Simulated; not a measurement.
# Bi (Im-3m): further runs, part 2 of 2

Earlier steps stand in the parts before.

## (5) Relaxation of cell and atoms, PBEsol, target pressure 20 GPa, at which the enthalpy is minimised

The input, input.yaml:

```yaml
crystal:
  lattice:
    - [-1.9814305318, 1.9814305318, 1.9814305318]
    - [1.9814305318, -1.9814305318, 1.9814305318]
    - [1.9814305318, 1.9814305318, -1.9814305318]
  atoms:
    - { symbol: Bi, position: [0.0, 0.0, 0.0] }
hamiltonian:
  xc: pbesol
  pseudopotentials: { kind: paw }
kpoints:
  mp_grid: { grid: [9, 9, 9] }
scf:
  occupations: { method: fermi_dirac, width: 0.05 }
output:
  forces: true
  stress: true
  eigenvalues: true
  write_density: true
  write_potential: true
  elf: true
  volumetric_format: npy
relax:
  f_tol: 0.01
  max_steps: 40
  cell: { stress_tol: 0.05, p_target: 20.0 }
```

Potentials or basis: built-in PAW.

On the command line:

```
$ dft run input.yaml --threads 2 --pin off --max-ram 5632MiB --backend cpu --events-out ev --progress --plain --runs-dir out
```

Log:

```text
Warning: RAYON_NUM_THREADS=2 ignored (pool sized by the plan → 2); use --threads N
Engine: dft, aarch64-unknown-linux-gnu
Pseudopotentials: kind: paw
Pseudopotential: Bi, paw, valence charge 15, recommended cutoff 420 eV (normal), Bi.paw
Functional definition: PBEsol
  exchange = pbesol_x
  correlation = pbesol_c
Crystal: 1 atoms, lattice volume = 31.117 Å³
Basis set: ecut = 420 eV, 603 PW (Γ), exchange–correlation on 48×48×48 points (8 copies of the dense FFT grid, shifted against one another)
Bands: 12, of which v1, the nominal top of the filled ones, is band 8 counted from 1 (7 counted from 0)
Symmetry: 48 space group operations
Space group: Im-3m (ITA 229), of the structure as read, at distance tolerance 3.1e-5 Å
k-points: 35 of 729
Non-local potential: Bi, projectors of the file, l = 0: 2, l = 1: 2, l = 2: 2, l = 3: 2
PAW form: soft (Blöchl's): semilocal exchange-correlation on the pseudo side does not see the compensation charge
PAW frozen core: Bi, regenerated for the run's functional, and the local potential with it (the file was generated under x = pbe(κ = 0.804, μ = 0.2195149727645171), c = pbe(β = 0.06672455060314922))
PAW one-centre angular grid: Bi, 590 points (default); XC on 64 Gauss nodes
Initial density: superposition of atomic densities (neutral atoms: chi_scale 0, normalization atom), corrected by the library's trained network
Initial wavefunctions: pseudopotential atomic-orbital guess
Functional: x = pbesol(κ = 0.804, μ = 0.12345679012345678), c = pbesol(β = 0.046)
SCF iter   1: F=—  HF=-12241.926109 eV  |F-HF|=—  |Δ(HF+E_count)|=         —  Δρ=9.59e-4  dr2=1.52e-4  ethr=1.77e-3  ⟨swp⟩=5.8  Hψ=2461  notcnv=0
preconditioner: auto → Kerker (q_TF=auto, 2.416 Å⁻¹)  [metal: Δε(μ)=0.210 eV  Ē_g=24.059 eV  σ=0.050 eV  W_gap=0.49  n_scr=12 (ndim 8)  ℏωp=25.8 eV  f_vac=0.000  D(μ)=0.54/eV (n_scr^D=0)]
SCF iter   2: F=—  HF=-12241.925539 eV  |F-HF|=—  |Δ(HF+E_count)|=   5.71e-4  Δρ=7.28e-4  dr2=9.75e-5  ethr=1.01e-6  ⟨swp⟩=2.6  Hψ=1030  notcnv=0
SCF iter   3: F=—  HF=-12241.925520 eV  |F-HF|=—  |Δ(HF+E_count)|=   1.83e-5  Δρ=4.22e-4  dr2=3.36e-5  ethr=6.50e-7  ⟨swp⟩=2.0  Hψ=669  notcnv=0
SCF iter   4: F=—  HF=-12241.925502 eV  |F-HF|=—  |Δ(HF+E_count)|=   1.85e-5  Δρ=1.92e-4  dr2=6.56e-6  ethr=2.24e-7  ⟨swp⟩=3.0  Hψ=700  notcnv=0
SCF iter   5: F=—  HF=-12241.925497 eV  |F-HF|=—  |Δ(HF+E_count)|=   4.41e-6  Δρ=3.34e-5  dr2=1.89e-7  ethr=4.37e-8  ⟨swp⟩=2.0  Hψ=656  notcnv=0
SCF iter   6: F=-12241.925497 eV  HF=-12241.925497 eV  |F-HF|=6.37e-10  |Δ(HF+E_count)|=   1.19e-7  Δρ=3.27e-6  dr2=1.68e-9  ethr=6.67e-10  ⟨swp⟩=10.9  Hψ=3071  notcnv=0
SCF 1 converged in 6 iterations: F = -12241.925497 eV  dr2 = 1.68e-9
relax step   1: F+E_penalty+E_count = -12241.92549726 eV  Δ(F+E_penalty+E_count) = +0.000e0 eV  max|allowed force component| = 0.000e0 eV/Å  Δτ_max = 0.0000 Å  P = -1.971 GPa  Ω = 31.117 Å³  (6 SCF iters, dr2 threshold 1.00e-7 eV, accepted)
Crystal: 1 atoms, lattice volume = 26.784 Å³
Basis set: ecut = 420 eV, 531 PW (Γ), exchange–correlation on 48×48×48 points (8 copies of the dense FFT grid, shifted against one another)
Initial density: handed on by an earlier stage of this run
Initial wavefunctions: those handed on with the density
iter 1 solved again at ethr=4.54e-6 eV; its pass at ethr=3.10e-3 eV (dr2=6.81e-4 eV) is discarded
SCF iter   1: F=—  HF=-12241.854758 eV  |F-HF|=—  |Δ(HF+E_count)|=         —  Δρ=1.93e-3  dr2=6.96e-4  ethr=4.54e-6  ⟨swp⟩=2.5  Hψ=4133  notcnv=0
preconditioner: auto → none  [insulator: Δε(μ)=0.136 eV  Ē_g=24.815 eV  σ=0.050 eV  W_gap=0.57  n_scr=12 (ndim 8)  ℏωp=27.8 eV  f_vac=0.000  D(μ)=0.42/eV (n_scr^D=0)  ε∞_Penn≈2.3]
SCF iter   2: F=—  HF=-12241.854641 eV  |F-HF|=—  |Δ(HF+E_count)|=   1.18e-4  Δρ=8.42e-4  dr2=1.33e-4  ethr=4.54e-6  ⟨swp⟩=1.0  Hψ=420  notcnv=0
[... 28 lines left out ...]
SCF iter   1: F=—  HF=-12241.644971 eV  |F-HF|=—  |Δ(HF+E_count)|=         —  Δρ=1.05e-4  dr2=1.90e-6  ethr=2.11e-8  ⟨swp⟩=3.3  Hψ=3613  notcnv=0
preconditioner: auto → none  [insulator: Δε(μ)=0.282 eV  Ē_g=25.356 eV  σ=0.050 eV  W_gap=0.86  n_scr=12 (ndim 8)  ℏωp=29.1 eV  f_vac=0.000  D(μ)=0.14/eV (n_scr^D=0)  ε∞_Penn≈2.3]
SCF iter   2: F=—  HF=-12241.644969 eV  |F-HF|=—  |Δ(HF+E_count)|=   1.75e-6  Δρ=4.33e-5  dr2=3.07e-7  ethr=1.27e-8  ⟨swp⟩=1.8  Hψ=563  notcnv=0
SCF iter   3: F=-12241.644969 eV  HF=-12241.644969 eV  |F-HF|=5.82e-9  |Δ(HF+E_count)|=   1.28e-7  Δρ=7.56e-6  dr2=1.07e-8  ethr=6.67e-10  ⟨swp⟩=10.5  Hψ=2932  notcnv=0
SCF 5 converged in 3 iterations: F = -12241.644969 eV  dr2 = 1.07e-8
relax step   5: F+E_penalty+E_count = -12241.64496877 eV  Δ(F+E_penalty+E_count) = +1.572e-2 eV  max|allowed force component| = 0.000e0 eV/Å  Δτ_max = 0.0000 Å  P = +19.991 GPa  Ω = 24.348 Å³  energy of the carried Pulay correction = +1.387e-3 eV  (3 SCF iters, dr2 threshold 1.00e-7 eV, accepted)
Initial wavefunctions: pseudopotential atomic-orbital guess (no wavefunctions were taken with the density)
iter 1 solved again at ethr=2.94e-7 eV; its pass at ethr=3.10e-3 eV (dr2=4.40e-5 eV) is discarded
SCF iter   1: F=—  HF=-12241.643738 eV  |F-HF|=—  |Δ(HF+E_count)|=         —  Δρ=2.77e-4  dr2=3.68e-6  ethr=2.94e-7  ⟨swp⟩=3.3  Hψ=3709  notcnv=0
preconditioner: auto → none  [insulator: Δε(μ)=0.282 eV  Ē_g=25.357 eV  σ=0.050 eV  W_gap=0.86  n_scr=12 (ndim 8)  ℏωp=29.1 eV  f_vac=0.000  D(μ)=0.14/eV (n_scr^D=0)  ε∞_Penn≈2.3]
SCF iter   2: F=—  HF=-12241.643734 eV  |F-HF|=—  |Δ(HF+E_count)|=   4.18e-6  Δρ=1.28e-4  dr2=6.71e-7  ethr=2.45e-8  ⟨swp⟩=2.2  Hψ=677  notcnv=0
SCF iter   3: F=—  HF=-12241.643745 eV  |F-HF|=—  |Δ(HF+E_count)|=   1.08e-5  Δρ=2.12e-5  dr2=1.88e-8  ethr=4.48e-9  ⟨swp⟩=2.0  Hψ=503  notcnv=0
SCF iter   4: F=—  HF=-12241.643745 eV  |F-HF|=—  |Δ(HF+E_count)|=   1.61e-8  Δρ=2.69e-6  dr2=5.34e-10  ethr=1.25e-10  ⟨swp⟩=2.6  Hψ=739  notcnv=0
SCF iter   5: F=-12241.643745 eV  HF=-12241.643745 eV  |F-HF|=0.00e0  |Δ(HF+E_count)|=  1.11e-10  Δρ=1.19e-7  dr2=8.30e-13  ethr=1.00e-12  ⟨swp⟩=5.2  Hψ=2048  notcnv=0
SCF 6 converged in 5 iterations: F = -12241.643745 eV  dr2 = 8.30e-13
relax step   6: F+E_penalty+E_count = -12241.64374465 eV  Δ(F+E_penalty+E_count) = +1.224e-3 eV  max|allowed force component| = 0.000e0 eV/Å  Δτ_max = 0.0000 Å  P = +19.972 GPa  Ω = 24.348 Å³  stress off target by 2.81e-2 GPa  SCF on the basis re-selected at this cell (its energy is not comparable with the rows above)  (5 SCF iters)
basis re-selected at this cell: Δ(F+E_penalty+E_count) = +1.224e-3 eV, ΔP = -0.019 GPa vs the last step (what re-selecting the basis moved, of the pressure what is left beyond the Pulay correction that the steps carried, after the strain that the cell walked since its last selection, with what the two solves' SCF thresholds leave and, on support functions, any second-order correction that the steps lacked; it is no measure of the basis error at this ecutwfc). This SCF's stress stands 2.81e-2 GPa from its target on what of the cell is left free (relax.cell.stress_tol is 5.00e-2 GPa) and its largest allowed force component is 0.00e0 eV/Å (relax.f_tol is 1.00e-2 eV/Å): within both
SCF converged after 5 iterations
Free energy (F): -12241.643745 eV
Harris-Foulkes:  -12241.643745 eV  (|F-HF|=0.00e0)
Internal energy: -12241.642089 eV  (E = F + TS)
E sigma→0 (E₀):  -12241.642917 eV
Entropy (-TS):   -0.001655 eV (-1.655 meV/atom)
Fermi energy:    16.298277 eV
--- Per-component energies (eV) ---
  E_band       = -22.178898
  E_kinetic    = 307.080252
  E_local      = -1211.750202  (includes V_loc(G=0)·N_el)
  E_nonlocal   = 562.209695
  E_hartree    = 377.237664
  E_xc         = -152.634039
  E_vxc        = -147.264600  (∫ρ·V_xc dr)
  E_paw        = -10509.463280  (= ΣΔE_a)
  E_vpaw       = -286.928906  (= ΣTr[D̂ρ^β])
  E_aug_tail   = -0.000470  (compensation charges beyond the density's cutoff)
  E_ewald      = -1614.411461
  E_core_change = 0.089752  (= ΣΔE_core)
  E_smearing   = -0.001655  (= −TS)
  E_closure    = 0.000000  (closes the sum)
  Σ components = -12241.643745   (vs F -12241.643745, Δ=0.00e0)
--- Forces (eV/Å), atoms counted from 1 ---
  atom   1  Bi    -0.00000000     0.00000000    -0.00000000
  max |Σ_I F_I| component: 2.47e-31 eV/Å
--- Stress (GPa, compression-positive) ---
       19.971883      -0.000000       0.000000
        0.000000      19.971883       0.000000
       -0.000000       0.000000      19.971883
  P = ⅓ Tr σ = 19.9719 GPa (199.719 kbar)
--- Band table (eV; the first three rows and the last of 35) ---
  k-point 0: bands = ["-7.2106", "-7.2106", "-7.2106", "-6.9279", "-6.9279", "0.5301", "23.2178", "23.2178", "23.2178", "26.4489", "26.4489", "26.4489"]
  k-point 1: bands = ["-7.2220", "-7.1958", "-7.1588", "-6.9405", "-6.9293", "0.8286", "20.6261", "22.2442", "22.7745", "25.3312", "25.9661", "26.3672"]
  k-point 2: bands = ["-7.2507", "-7.1708", "-7.0252", "-6.9631", "-6.9325", "1.7226", "16.5387", "20.5067", "21.7146", "24.1919", "25.2270", "26.9941"]
  k-point 34: bands = ["-7.2551", "-7.2446", "-6.8104", "-6.8104", "-6.8057", "8.1975", "13.5727", "13.8210", "13.8210", "19.4750", "20.2532", "31.7674"]
--- Relaxed structure (5 steps of the walk, 5 accepted, 1 SCFs on fresh bases) ---
  F+E_penalty+E_count = -12241.64374465 eV   max|allowed force component| = 0.000e0 eV/Å   (the final SCF, on the basis selected at the relaxed cell)
  cell:  # Å, volume = 24.3484 Å³
    - [-1.8258706609178008, 1.8258706609178008, 1.8258706609178008]
    - [1.8258706609178008, -1.8258706609178008, 1.8258706609178008]
    - [1.8258706609178008, 1.8258706609178008, -1.8258706609178008]
  atoms:
    - { symbol: Bi, position: [0.0, 0.0, 0.0] }
```

v_z.tsv:

```text
# z_ang	v_es[eV]	v_tot[eV]
# format = dft-planar-average/11
# xc	pbesol
# density_cutoff_ev	1680
# datasets	Bi=:simpson_from_first_knot:soft:shift=-1419528
# lattice	-1.825870661	1.825870661	1.825870661
# lattice	1.825870661	-1.825870661	1.825870661
# lattice	1.825870661	1.825870661	-1.825870661
# sites	1
# site	83	0.000000000	0.000000000	0.000000000
0.000000	-5.556400e0	-1.900413e1
0.131771	-5.143858e0	-1.852369e1
0.263542	-3.909230e0	-1.709596e1
0.395313	-1.889360e0	-1.477398e1
0.527083	7.878983e-1	-1.169470e1
0.658854	3.872629e0	-8.118652e0
0.790625	6.996135e0	-4.433571e0
0.922396	9.769574e0	-1.068710e0
1.054167	1.193813e1	1.653522e0
1.185938	1.348316e1	3.651701e0
1.317709	1.451060e1	5.003856e0
1.449480	1.509486e1	5.781305e0
1.581250	1.528395e1	6.034400e0
1.713021	1.509486e1	5.781305e0
1.844792	1.451060e1	5.003856e0
1.976563	1.348316e1	3.651701e0
2.108334	1.193813e1	1.653522e0
2.240105	9.769574e0	-1.068710e0
2.371876	6.996135e0	-4.433571e0
2.503646	3.872629e0	-8.118652e0
2.635417	7.878983e-1	-1.169470e1
2.767188	-1.889360e0	-1.477398e1
2.898959	-3.909230e0	-1.709596e1
3.030730	-5.143858e0	-1.852369e1
```

Wall time 3.7 s (2 threads of Arm Neoverse V1, shared host); peak memory 0.29 GiB.

Results:

* Free energy: -12241.6437 eV
* Relaxed volume: 24.35 Å³/atom
* Relaxed cell: a = 3.163 Å, b = 3.163 Å, c = 3.163 Å, α = 109.47°, β = 109.47°, γ = 109.47°
* Space group after relaxing (to 0.05 Å): Im-3m (No. 229)
* Energy change on relaxing (the enthalpy is what falls): +281.8 meV/atom
* Ionic steps: 6
* Pressure after relaxing: 20.0 GPa
* Band gap on the k mesh: none (metal or under the smearing width)

Step by step:
```csv
step,energy change (eV),largest force (eV/Å),volume (Å³)
1,0.0000,0.0000,31.12
2,0.0709,0.0000,26.78
3,0.4329,0.0000,23.30
4,0.2648,0.0000,24.48
5,0.2805,0.0000,24.35
6,0.2818,0.0000,24.35
```

Final structure:
```
Bi
1.0
    -1.82587    1.82587    1.82587
     1.82587   -1.82587    1.82587
     1.82587    1.82587   -1.82587
Bi
1
Cartesian
  0.0000 0.0000 0.0000
```

Levels at points of the mesh, in eV from the Fermi level:
```tsv
k point	band 3	band 4	band 5	band 6	band 7	band 8	band 9	band 10	band 11	band 12
(0.00, 0.00, 0.00)	-23.51	-23.23	-23.23	-15.77	6.92	6.92	6.92	10.15	10.15	10.15
```

Caveat: the volume moved by over 15 %; the plane-wave basis is chosen anew once the cell has moved, so the energies of steps on either side of that aren't comparable; spin-orbit coupling is left out, which moves the levels of the heavy elements; the PAW data sets come from PBE, with cores solved anew for the run's functional, which leaves a small shift of forces and pressure.

## (6) Relaxation of cell and atoms, PBEsol, target pressure 30 GPa, at which the enthalpy is minimised

Changes to input.yaml since step 5:

```diff
@@ -18,6 +18,2 @@
   eigenvalues: true
-  write_density: true
-  write_potential: true
-  elf: true
-  volumetric_format: npy
 relax:
@@ -25,2 +21,2 @@
   max_steps: 40
-  cell: { stress_tol: 0.05, p_target: 20.0 }
+  cell: { stress_tol: 0.05, p_target: 30.0 }
```

Potentials or basis: built-in PAW.

On the command line:

```
$ dft run input.yaml --threads 2 --pin off --max-ram 5632MiB --backend cpu --events-out ev --progress --plain --runs-dir out
```

Wall time 3.4 s (2 threads of Arm Neoverse V1, shared host); peak memory 0.29 GiB.

Results (log left out):

```
Free energy                                            : -12241.4254 eV
Relaxed volume                                         : 22.93 Å³/atom
Relaxed cell                                           : a = 3.100 Å, b = 3.100 Å, c = 3.100 Å, α = 109.47°, β = 109.47°, γ = 109.47°
Space group after relaxing (to 0.05 Å)                 : Im-3m (No. 229)
Energy change on relaxing (the enthalpy is what falls) : +500.1 meV/atom
Ionic steps                                            : 6
Pressure after relaxing                                : 30.0 GPa
Band gap on the k mesh                                 : none (metal or under the smearing width)
```

Step by step:
```
step  energy change (eV)  largest force (eV/Å)  volume (Å³)
   1              0.0000                0.0000        31.12
   2              0.0709                0.0000        26.78
   3              0.5099                0.0000        22.87
   4              0.4959                0.0000        22.95
   5              0.4988                0.0000        22.93
   6              0.5001                0.0000        22.93
```

Final structure:
```yaml
crystal:
  lattice:
    - [-1.78977, 1.78977, 1.78977]
    - [1.78977, -1.78977, 1.78977]
    - [1.78977, 1.78977, -1.78977]
  atoms:
    - { symbol: Bi, position: [0.00000, 0.00000, 0.00000] }
```

Levels at points of the mesh, in eV from the Fermi level:
| k point | band 3 | band 4 | band 5 | band 6 | band 7 | band 8 | band 9 | band 10 | band 11 | band 12 |
| --- | --- | --- | --- | --- | --- | --- | --- | --- | --- | --- |
| (0.00, 0.00, 0.00) | -23.62 | -23.28 | -23.28 | -16.35 | 7.51 | 7.51 | 7.51 | 10.09 | 10.09 | 10.09 |

Caveat: the volume moved by over 15 %; the plane-wave basis is chosen anew once the cell has moved, so the energies of steps on either side of that aren't comparable; spin-orbit coupling is left out, which moves the levels of the heavy elements; the PAW data sets come from PBE, with cores solved anew for the run's functional, which leaves a small shift of forces and pressure.

## (7) The runs side by side

```csv
cell,target pressure (GPa),gap on the mesh (eV),pressure (GPa)
relaxed to 2 GPa,2,none,2.0
relaxed to 5 GPa,5,none,5.0
relaxed to 10 GPa,10,none,10.0
relaxed to 20 GPa,20,none,20.0
relaxed to 30 GPa,30,none,30.0
```

Alike in all rows: task relaxation of cell and atoms; level PBEsol; potentials or basis built-in PAW; no spin polarisation; k mesh 9 × 9 × 9; cutoff (eV) 420; smearing fermi-dirac 0.05 eV.

Caveats: the plane-wave basis is chosen anew once the cell has moved, so the energies of steps on either side of that aren't comparable; spin-orbit coupling is left out, which moves the levels of the heavy elements; the PAW data sets come from PBE, with cores solved anew for the run's functional, which leaves a small shift of forces and pressure; the volume moved by over 15 % (some runs).

Total energies depend on the potentials used, so only differences within one code and one set of settings carry meaning.
